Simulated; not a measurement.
Wanted: the native input for a run.

| Property | Result |
| --- | --- |
| Task | projected density of states |
| Functional | PBE |
| Potentials or basis | built-in PAW |
| Cutoff | 420 eV (not typed: the program's choice for these potentials) |
| k mesh | 9 × 9 × 5 |
| Occupations | fermi-dirac, width 0.05 eV |
| Spin | no spin polarisation |
| Hubbard terms | Cu d U = 1 eV |
| Hubbard projectors | ortho-atomic (the default) |
| Double counting | fll (the default) |

The system is CuO.

```xyz
4
Lattice="1.9910 -2.1536 0.0000 1.9910 2.1536 0.0000 0.0000 0.0000 5.1559" Properties=species:S:1:pos:R:3 pbc="T T T"
Cu    0.9955   -1.0768    0.0000
Cu    0.9955    1.0768    2.5780
O     1.9910    0.0000    1.2890
O     1.9910    0.0000    3.8669
```

Measurements of this composition are mostly on another form, of space group No. 15.

The input as run:

input.yaml

```yaml
crystal:
  lattice:
    - [1.990968, -2.15355, 0.0]
    - [1.990968, 2.15355, 0.0]
    - [0.0, 0.0, 5.155928]
  atoms:
    - { symbol: Cu, position: [0.5, 0.0, 0.0] }
    - { symbol: Cu, position: [0.0, 0.5, 0.5] }
    - { symbol: O, position: [0.5, 0.5, 0.25] }
    - { symbol: O, position: [0.5, 0.5, 0.75] }
hamiltonian:
  xc: pbe
  pseudopotentials: { kind: paw }
  hubbard: { sites: [{ species: Cu, l: d, u_eff: 1.0 }] }
kpoints:
  mp_grid: { grid: [9, 9, 5] }
scf:
  occupations: { method: fermi_dirac, width: 0.05 }
  n_extra_bands: 10
output:
  forces: true
  stress: true
  eigenvalues: true
  dos: { projected: true, de: 0.05, nscf_kmesh: { grid: [14, 14, 8] } }
```

Potentials or basis: built-in PAW.

Launch:

```bash
$ dft run input.yaml --threads 2 --pin off --max-ram 5632MiB --backend cpu --events-out ev --progress --plain --runs-dir out
```

It gave:

The pressure is 1.9 GPa and the band gap on the k mesh is none (metal or under the smearing width). The density of states at the Fermi level is 2.27 states/eV per cell.

Caveat: the pressure holds a Pulay correction of +0.6 GPa for the finite cutoff; the run has no spin polarisation; U without spin polarisation on a metal has little footing.

Wall time 14 s on 2 threads of Arm Neoverse V1, with other jobs on the host, peak memory 0.56 GiB.
